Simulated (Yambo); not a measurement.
# CdS (Hawleyite) (F-43m) in Yambo: a series of runs

Runs on CdS (Hawleyite). Level: PBE. Tasks: optical spectrum.

Program: Yambo 5.3.0. These are calculated values, not measurements. Logs are shortened: lines on timing, memory, paths and dates and some standing lists are left out, and cuts for length are marked.

### Step 1. The structure

The structure is cubic, space group F-43m (No. 216). The conventional cell has a = 5.833 Å, b = 5.833 Å, c = 5.833 Å, α = 90.00°, β = 90.00°, γ = 90.00°. Around Cd (site symmetry -43m) lie 4 S at 2.53 Å. S (site symmetry -43m) has 4 Cd at 2.53 Å as nearest neighbours.

### Step 2. Optical spectrum, PBE

Input file optics2.in:

```
optics
chi
tddft
Chimod= "ALDA"
% BndsRnXd
 1 | 28 |
%
NGsBlkXd= 3 Ry
% LongDrXd
 1 | 0 | 0 |
%
% QpntsRXd
 1 | 1 |
%
% EnRngeXd
 0 | 15 | eV
%
% DmRngeXd
 0.1 | 0.1 | eV
%
ETStpsXd= 200
FxcGRLc= 3 Ry
VXCRLvcs= 3 Ry
```

Input file scf.in:

```
&CONTROL
  calculation = 'scf'
  prefix = 'pwscf'
  outdir = './tmp'
  pseudo_dir = './pseudo'
/
&SYSTEM
  ibrav = 0
  A = 4.12455385
  nat = 2
  ntyp = 2
  ecutwfc = 102
  nbnd = 20
  occupations = 'smearing'
  smearing = 'fd'
  degauss = 0.00367493
  force_symmorphic = .true.
/
&ELECTRONS
  conv_thr = 4d-10
  electron_maxstep = 120
  mixing_beta = 0.5
/
ATOMIC_SPECIES
Cd   112.4140 Cd.upf
S     32.0600 S.upf
CELL_PARAMETERS alat
   0.0000000000    0.7071067820    0.7071067820
   0.7071067820    0.0000000000    0.7071067820
   0.7071067820    0.7071067820    0.0000000000
ATOMIC_POSITIONS alat
Cd     0.0000000000    0.0000000000    0.0000000000
S      1.0606601730    1.0606601730    1.0606601730
K_POINTS automatic
14 14 14 0 0 0
```

Input file nscf.in:

```
&CONTROL
  calculation = 'nscf'
  prefix = 'pwscf'
  outdir = './tmp'
  pseudo_dir = './pseudo'
/
&SYSTEM
  ibrav = 0
  A = 4.12455385
  nat = 2
  ntyp = 2
  ecutwfc = 102
  nbnd = 38
  occupations = 'fixed'
  force_symmorphic = .true.
/
&ELECTRONS
  conv_thr = 1d-08
  diago_full_acc = .true.
  diago_thr_init = 1d-06
/
ATOMIC_SPECIES
Cd   112.4140 Cd.upf
S     32.0600 S.upf
CELL_PARAMETERS alat
   0.0000000000    0.7071067820    0.7071067820
   0.7071067820    0.0000000000    0.7071067820
   0.7071067820    0.7071067820    0.0000000000
ATOMIC_POSITIONS alat
Cd     0.0000000000    0.0000000000    0.0000000000
S      1.0606601730    1.0606601730    1.0606601730
K_POINTS automatic
14 14 14 0 0 0
```

Potentials or basis: PseudoDojo 0.4.1 SR PBE standard.

Started as:

```sh
OMP_NUM_THREADS=1 pw.x -in scf.in > scf.out
OMP_NUM_THREADS=1 pw.x -in nscf.in > nscf.out
cd tmp/pwscf.save; p2y; mv SAVE ../..; cd ../..
OMP_NUM_THREADS=1 yambo
OMP_NUM_THREADS=1 yambo -F optics2.in -J optics2 -C optics2_out
```

Yambo's report:

```text
[... sections 02.01 to 02.04 as in the set-up run ...]

  [02.05] Energies & Occupations
  ==============================

  [X] === General ===
  [X] Electronic Temperature                        :  0.000000  0.000000 [eV K]
  [X] Bosonic    Temperature                        :  0.000000  0.000000 [eV K]
  [X] Finite Temperature mode                       : no
  [X] El. density                                   :  0.52403E+24 [cm-3]
  [X] Fermi Level                                   :  6.979329 [eV]

  [X] === Gaps and Widths ===
  [X] Conduction Band Min                           :  1.145958 [eV]
  [X] Valence Band Max                              :  0.000000 [eV]
  [X] Filled Bands                                  :  13
  [X] Empty Bands                                   :   14   38
  [X] Direct Gap                                    :  1.145958 [eV]
  [X] Direct Gap localized at k                     :  1
  [X] Indirect Gap                                  :  1.145958 [eV]
  [X] Indirect Gap between kpts                     :  1  1
  [X] Last valence band width                       :  2.168009 [eV]
  [X] 1st conduction band width                     :  4.148671 [eV]

 [03] Transferred momenta grid and indexing
 ==========================================

 IBZ Q-points                                      :  104
 BZ  Q-points                                      :  2744

 K/Q-points units:
 rlu = crystal or reduced units; cc = cartesian coordinates; iku = interal k-units

 Q [  1]        [rlu]:  0.000000  0.000000  0.000000
 Q [  2]        [rlu]: -0.25257E-17 -0.25257E-17  0.71429E-01
 Q [  3]        [rlu]: -0.33467E-17 -0.33467E-17  0.14286
 Q [  4]        [rlu]: -0.16341E-16 -0.16341E-16  0.21429
 Q [  5]        [rlu]: -0.13512E-16 -0.13512E-16  0.28571
 Q [  6]        [rlu]:  0.10013E-16  0.37769E-16  0.35714
[... 42 lines left out ...]
 Q [ 49]        [rlu]: -0.38100E-17  0.35714      0.35714
 Q [ 50]        [rlu]: -0.82098E-18  0.35714      0.42857

 Remaining 54 points informations can be written running with -fatlog

 [WARNING] [Xd] User bands 1-28 break level degeneracy

 [04] Dipoles
 ============

  [04.01] Setup: observables and procedures
  =========================================

  [WF-Oscillators/G space/Transverse up loader] Normalization (few states)  min/max  :  0.33028E-17   1.0000

  [WR./optics2//ndb.dipoles]------------------------------------------------------
   Brillouin Zone Q/K grids (IBZ/BZ)                :   104  2744   104  2744
   RL vectors                                       :   7239 [WF]
   Fragmentation                                    : yes
   Electronic Temperature                           :  0.000000 [K]
   Bosonic    Temperature                           :  0.000000 [K]
   DIP band range                                   :   1  28
   DIP band range limits                            :  13  14
   DIP e/h energy range                             : -1.000000 -1.000000 [eV]
   RL vectors in the sum                            :   7239
   [r,Vnl] included                                 : yes
   Bands ordered                                    : yes
   Direct v evaluation                              : no
   Approach used                                    : G-space v
   Dipoles computed                                 : R V P [G-space]
   Wavefunctions                                    : Perdew, Burke & Ernzerhof(X)+Perdew, Burke & Ernzerhof(C)

  [WARNING] [r,Vnl^pseudo] included in position and velocity dipoles.

  [WARNING] In case H contains other non local terms, these are neglected

 [05] Optics
 ===========

 [xc] Functional : Perdew, Burke & Ernzerhof(X)+Perdew, Burke & Ernzerhof(C)
 [xc] LIBXC used to calculate xc functional
  PP Number of Atomic Species                      :  2
  NLCC RL compoments                               :   46367
 [X-CG] R(p) Tot o/o(of R):    15438   535080      100
```

It took 8.2 min on 1 thread of Arm Neoverse V2, shared host; peak memory 1.2 GiB.

Results:

| Quantity | Value |
| --- | --- |
| Band gap on the k mesh, mean-field level | 1.15 eV, direct |
| Absorption peak | 5.73 eV |
| Electronic dielectric constant along the field | 6.00 |
| Electronic dielectric constant along the field, independent particles | 6.36 |

Dielectric function (along the field direction of the input):
| energy (eV) | real part | imaginary part |
| --- | --- | --- |
| 0.30 | 6.04 | 0.13 |
| 1.06 | 6.74 | 0.54 |
| 1.81 | 6.22 | 1.40 |
| 2.56 | 6.32 | 1.66 |
| 3.39 | 7.37 | 2.92 |
| 4.15 | 3.99 | 5.16 |
| 4.90 | 4.97 | 3.89 |
| 5.65 | 4.86 | 7.46 |
| 6.48 | 1.63 | 5.06 |
| 7.24 | 0.92 | 4.70 |
| 7.99 | 0.29 | 5.79 |
| 8.74 | -1.49 | 3.69 |
| 9.57 | -0.91 | 2.12 |
| 10.33 | -0.33 | 1.66 |
| 11.08 | -0.10 | 1.41 |
| 11.83 | -0.31 | 1.52 |
| 12.66 | -0.11 | 1.24 |
| 13.42 | -0.02 | 0.95 |
| 14.17 | 0.31 | 1.15 |
| 15.00 | -0.05 | 0.79 |

Caveat: the LDA kernel is used on GGA states, which is inconsistent by a few percent; these spectra lack excitons.

### Step 3. Optical spectrum, PBE

Input file optics3.in:

```
optics
chi
Chimod= "IP"
% BndsRnXd
 1 | 28 |
%
% LongDrXd
 1 | 1 | 1 |
%
% QpntsRXd
 1 | 1 |
%
% EnRngeXd
 0 | 15 | eV
%
% DmRngeXd
 0.1 | 0.1 | eV
%
ETStpsXd= 300
```

scf.in is that of step 2.

nscf.in is that of step 2.

Potentials or basis: PseudoDojo 0.4.1 SR PBE standard.

Started as:

```sh
OMP_NUM_THREADS=1 pw.x -in scf.in > scf.out
OMP_NUM_THREADS=1 pw.x -in nscf.in > nscf.out
cd tmp/pwscf.save; p2y; mv SAVE ../..; cd ../..
OMP_NUM_THREADS=1 yambo
OMP_NUM_THREADS=1 yambo -F optics3.in -J optics3 -C optics3_out
```

Yambo's report:

```text
[... sections 02.01 to 02.04 as in the set-up run ...]

  [02.05] Energies & Occupations
  ==============================

  [X] === General ===
  [X] Electronic Temperature                        :  0.000000  0.000000 [eV K]
  [X] Bosonic    Temperature                        :  0.000000  0.000000 [eV K]
  [X] Finite Temperature mode                       : no
  [X] El. density                                   :  0.52403E+24 [cm-3]
  [X] Fermi Level                                   :  6.979329 [eV]

  [X] === Gaps and Widths ===
  [X] Conduction Band Min                           :  1.145958 [eV]
  [X] Valence Band Max                              :  0.000000 [eV]
  [X] Filled Bands                                  :  13
  [X] Empty Bands                                   :   14   38
  [X] Direct Gap                                    :  1.145958 [eV]
  [X] Direct Gap localized at k                     :  1
  [X] Indirect Gap                                  :  1.145958 [eV]
  [X] Indirect Gap between kpts                     :  1  1
  [X] Last valence band width                       :  2.168009 [eV]
  [X] 1st conduction band width                     :  4.148671 [eV]

 [03] Transferred momenta grid and indexing
 ==========================================

 IBZ Q-points                                      :  104
 BZ  Q-points                                      :  2744

 K/Q-points units:
 rlu = crystal or reduced units; cc = cartesian coordinates; iku = interal k-units

 Q [  1]        [rlu]:  0.000000  0.000000  0.000000
 Q [  2]        [rlu]: -0.25257E-17 -0.25257E-17  0.71429E-01
 Q [  3]        [rlu]: -0.33467E-17 -0.33467E-17  0.14286
 Q [  4]        [rlu]: -0.16341E-16 -0.16341E-16  0.21429
 Q [  5]        [rlu]: -0.13512E-16 -0.13512E-16  0.28571
 Q [  6]        [rlu]:  0.10013E-16  0.37769E-16  0.35714
[... 42 lines left out ...]
 Q [ 49]        [rlu]: -0.38100E-17  0.35714      0.35714
 Q [ 50]        [rlu]: -0.82098E-18  0.35714      0.42857

 Remaining 54 points informations can be written running with -fatlog

 [WARNING] [Xd] User bands 1-28 break level degeneracy

 [04] Dipoles
 ============

  [04.01] Setup: observables and procedures
  =========================================

  [WF-Oscillators/G space/Transverse up loader] Normalization (few states)  min/max  :  0.33028E-17   1.0000

  [WR./optics3//ndb.dipoles]------------------------------------------------------
   Brillouin Zone Q/K grids (IBZ/BZ)                :   104  2744   104  2744
   RL vectors                                       :   7239 [WF]
   Fragmentation                                    : yes
   Electronic Temperature                           :  0.000000 [K]
   Bosonic    Temperature                           :  0.000000 [K]
   DIP band range                                   :   1  28
   DIP band range limits                            :  13  14
   DIP e/h energy range                             : -1.000000 -1.000000 [eV]
   RL vectors in the sum                            :   7239
   [r,Vnl] included                                 : yes
   Bands ordered                                    : yes
   Direct v evaluation                              : no
   Approach used                                    : G-space v
   Dipoles computed                                 : R V P [G-space]
   Wavefunctions                                    : Perdew, Burke & Ernzerhof(X)+Perdew, Burke & Ernzerhof(C)

  [WARNING] [r,Vnl^pseudo] included in position and velocity dipoles.

  [WARNING] In case H contains other non local terms, these are neglected

 [05] Optics
 ===========

 [X-CG] R(p) Tot o/o(of R):    15438   535080      100
```

It took 7.7 min on 1 thread of Arm Neoverse V2, shared host; peak memory 0.35 GiB.

Results:

- Band gap on the k mesh, mean-field level: 1.15 eV, direct
- Absorption peak: 5.72 eV
- Electronic dielectric constant along the field: 6.36

Dielectric function (along the field direction of the input):
```
energy (eV)  real part  imaginary part
       0.25       6.39            0.13
       0.60       6.53            0.15
       1.00       6.99            0.38
       1.35       7.15            0.58
       1.76       6.68            1.45
       2.11       7.05            1.45
       2.51       6.46            1.53
       2.86       7.77            2.43
       3.26       7.08            2.50
       3.61       7.05            4.28
       4.01       6.12            6.03
       4.36       5.79            3.82
       4.77       4.96            3.83
       5.17       6.67            5.63
       5.52       7.06            6.37
       5.92       3.42            9.14
       6.27       1.89            7.22
       6.67       1.26            6.84
       7.02       0.95            8.28
       7.42       0.90            7.24
       7.78      -1.43            6.93
       8.18      -3.48            4.86
       8.53      -2.26            3.87
       8.93      -2.10            2.66
       9.28      -1.66            2.10
       9.68      -1.26            1.95
      10.08      -0.90            1.58
      10.43      -0.65            1.69
      10.84      -0.56            1.72
      11.19      -0.35            1.83
      11.59      -0.65            1.69
      11.94      -0.66            1.27
      12.34      -0.40            1.19
      12.69      -0.51            1.15
      13.09      -0.33            0.92
      13.44      -0.22            0.86
      13.85       0.10            0.95
      14.20       0.03            1.19
      14.60      -0.21            1.01
      15.00      -0.20            0.75
```

Caveat: independent-particle spectra lack excitons.

### Step 4. Optical spectrum, PBE

Input file optics4.in:

```
optics
chi
Chimod= "HARTREE"
% BndsRnXd
 1 | 28 |
%
NGsBlkXd= 2 Ry
% LongDrXd
 1 | 1 | 0 |
%
% QpntsRXd
 1 | 1 |
%
% EnRngeXd
 0 | 15 | eV
%
% DmRngeXd
 0.2 | 0.2 | eV
%
ETStpsXd= 300
```

scf.in is that of step 3.

nscf.in is that of step 3.

Potentials or basis: PseudoDojo 0.4.1 SR PBE standard.

Started as:

```sh
OMP_NUM_THREADS=1 pw.x -in scf.in > scf.out
OMP_NUM_THREADS=1 pw.x -in nscf.in > nscf.out
cd tmp/pwscf.save; p2y; mv SAVE ../..; cd ../..
OMP_NUM_THREADS=1 yambo
OMP_NUM_THREADS=1 yambo -F optics4.in -J optics4 -C optics4_out
```

Yambo's report:

```text
[... sections 02.01 to 02.04 as in the set-up run ...]

  [02.05] Energies & Occupations
  ==============================

  [X] === General ===
  [X] Electronic Temperature                        :  0.000000  0.000000 [eV K]
  [X] Bosonic    Temperature                        :  0.000000  0.000000 [eV K]
  [X] Finite Temperature mode                       : no
  [X] El. density                                   :  0.52403E+24 [cm-3]
  [X] Fermi Level                                   :  6.979329 [eV]

  [X] === Gaps and Widths ===
  [X] Conduction Band Min                           :  1.145958 [eV]
  [X] Valence Band Max                              :  0.000000 [eV]
  [X] Filled Bands                                  :  13
  [X] Empty Bands                                   :   14   38
  [X] Direct Gap                                    :  1.145958 [eV]
  [X] Direct Gap localized at k                     :  1
  [X] Indirect Gap                                  :  1.145958 [eV]
  [X] Indirect Gap between kpts                     :  1  1
  [X] Last valence band width                       :  2.168009 [eV]
  [X] 1st conduction band width                     :  4.148671 [eV]

 [03] Transferred momenta grid and indexing
 ==========================================

 IBZ Q-points                                      :  104
 BZ  Q-points                                      :  2744

 K/Q-points units:
 rlu = crystal or reduced units; cc = cartesian coordinates; iku = interal k-units

 Q [  1]        [rlu]:  0.000000  0.000000  0.000000
 Q [  2]        [rlu]: -0.25257E-17 -0.25257E-17  0.71429E-01
 Q [  3]        [rlu]: -0.33467E-17 -0.33467E-17  0.14286
 Q [  4]        [rlu]: -0.16341E-16 -0.16341E-16  0.21429
 Q [  5]        [rlu]: -0.13512E-16 -0.13512E-16  0.28571
 Q [  6]        [rlu]:  0.10013E-16  0.37769E-16  0.35714
[... 42 lines left out ...]
 Q [ 49]        [rlu]: -0.38100E-17  0.35714      0.35714
 Q [ 50]        [rlu]: -0.82098E-18  0.35714      0.42857

 Remaining 54 points informations can be written running with -fatlog

 [WARNING] [Xd] User bands 1-28 break level degeneracy

 [04] Dipoles
 ============

  [04.01] Setup: observables and procedures
  =========================================

  [WF-Oscillators/G space/Transverse up loader] Normalization (few states)  min/max  :  0.33028E-17   1.0000

  [WR./optics4//ndb.dipoles]------------------------------------------------------
   Brillouin Zone Q/K grids (IBZ/BZ)                :   104  2744   104  2744
   RL vectors                                       :   7239 [WF]
   Fragmentation                                    : yes
   Electronic Temperature                           :  0.000000 [K]
   Bosonic    Temperature                           :  0.000000 [K]
   DIP band range                                   :   1  28
   DIP band range limits                            :  13  14
   DIP e/h energy range                             : -1.000000 -1.000000 [eV]
   RL vectors in the sum                            :   7239
   [r,Vnl] included                                 : yes
   Bands ordered                                    : yes
   Direct v evaluation                              : no
   Approach used                                    : G-space v
   Dipoles computed                                 : R V P [G-space]
   Wavefunctions                                    : Perdew, Burke & Ernzerhof(X)+Perdew, Burke & Ernzerhof(C)

  [WARNING] [r,Vnl^pseudo] included in position and velocity dipoles.

  [WARNING] In case H contains other non local terms, these are neglected

 [05] Optics
 ===========

 [X-CG] R(p) Tot o/o(of R):    15438   535080      100
```

Run time: 8 min. Hardware: 1 thread of Arm Neoverse V2, shared host; peak memory 1.2 GiB.

What came out:

- Band gap on the k mesh, mean-field level: 1.15 eV, direct
- Absorption peak: 5.82 eV
- Electronic dielectric constant along the field: 5.76
- Electronic dielectric constant along the field, independent particles: 6.35

Dielectric function (along the field direction of the input):
```tsv
energy (eV)	real part	imaginary part
0.25	5.78	0.23
0.60	5.91	0.28
1.00	6.22	0.54
1.35	6.37	0.88
1.76	6.07	1.45
2.11	6.20	1.67
2.51	5.85	1.89
2.86	6.33	2.32
3.26	6.20	2.69
3.61	6.12	3.76
4.01	5.15	4.87
4.36	4.46	4.12
4.77	4.06	3.98
5.17	4.47	4.58
5.52	4.41	5.18
5.92	2.43	6.26
6.27	1.57	5.08
6.67	1.36	4.70
7.02	1.44	4.73
7.42	1.24	4.52
7.78	0.66	4.83
8.18	-0.60	4.76
8.53	-0.78	3.78
8.93	-1.12	3.02
9.28	-0.96	2.38
9.68	-0.69	2.03
10.08	-0.48	1.67
10.43	-0.24	1.60
10.84	-0.13	1.54
11.19	0.02	1.49
11.59	-0.02	1.51
11.94	-0.10	1.38
12.34	0.00	1.23
12.69	0.01	1.23
13.09	0.01	1.06
13.44	0.09	0.96
13.85	0.30	0.93
14.20	0.29	1.09
14.60	0.11	1.03
15.00	0.07	0.85
```

Caveat: these spectra lack excitons. A k mesh can miss the band edges.

(Part 1 of 2 ends here.)
